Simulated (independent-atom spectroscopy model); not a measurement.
## Microprobe k-ratios of BaEu₂NiO₅

Material: BaEu₂NiO₅, density 7.518 g/cm³ (from a cell in the Crystallography Open Database). k-ratios are calculated against notional pure-element standards by Monte Carlo with 8000 tracks; absorption is included, secondary fluorescence is not, and H to Be give no line. Absorption of lines under 1 keV comes from tables that are poor there, so their k-ratios are uncertain by tens of per cent; lines near an edge of the matrix are ill-defined too.

Input settings:

```yaml
task: "epma"
elements: ["Ba", "Eu", "Ni", "O"]
counts: [1, 2, 1, 5]
density: 7.518   # g/cm^3
beam_energy: 20.0   # keV
take_off_angle: 52.5   # deg
```

Beam 20 keV at normal incidence, take-off angle 52.5°.

```tsv
line	mass share (%)	k-ratio	k / mass fraction	escaping fraction	mean depth (nm)
Ba Lα	23.7	0.214	0.90	0.90	330
Eu Lα	52.4	0.474	0.90	0.92	310
Ni Kα	10.1	0.106	1.05	0.93	290
O Kα	13.8	0.0831	0.60	0.27	410
```

Run: 1.1 s of CPU time on 1 thread of Intel(R) Xeon(R) Processor @ 2.60GHz (shared host), peak memory 0.87 GiB. The time includes the standards where they had not yet been cached.
